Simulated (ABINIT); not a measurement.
Crystal: HfPd.

```
Hf Pd
1.0
     3.30558    0.00000    0.00000
     0.00000    3.30558    0.00000
     0.00000    0.00000    3.30558
Hf Pd
1 1
Direct
  0.00000 0.00000 0.00000
  0.50000 0.50000 0.50000
```

The cell comes from a database or a generator and needn't be the stable form of this composition.

Base run:

```yaml
Program: ABINIT 10.8.3 (patched build)
Functional: AM05
Potentials_or_basis: JTH PAW PBE v2.0
Cutoff: 626 eV
k_mesh: 8 × 8 × 8
Occupations: fermi-dirac, width 0.05 eV
Spin: no spin polarisation
```

Its results: band gap on the k mesh none (metal or under the smearing width); pressure -3.7 GPa.

Q: The run is repeated on the same cell with these changes: functional from AM05 to PBE. What comes out?

A: Band gap on the k mesh none (metal or under the smearing width); pressure 3.0 GPa.

PBE binds less tightly than AM05, so the same cell stands under more pressure.

Caveats: spin-orbit coupling is left out, which moves the levels of the heavy elements; the PAW data sets were made with another functional, which shifts forces and pressure a little (some runs).

Wall-clock times with 2 atoms in the input: PBE band structure, 92 s; AM05 band structure, 99 s. They ran on one thread of Arm Neoverse V2. Launch command: `abinit run.abi > log 2>&1`. The times give a sense of scale, and aren't a controlled comparison. The hosts were shared with other jobs, which can slow a run.
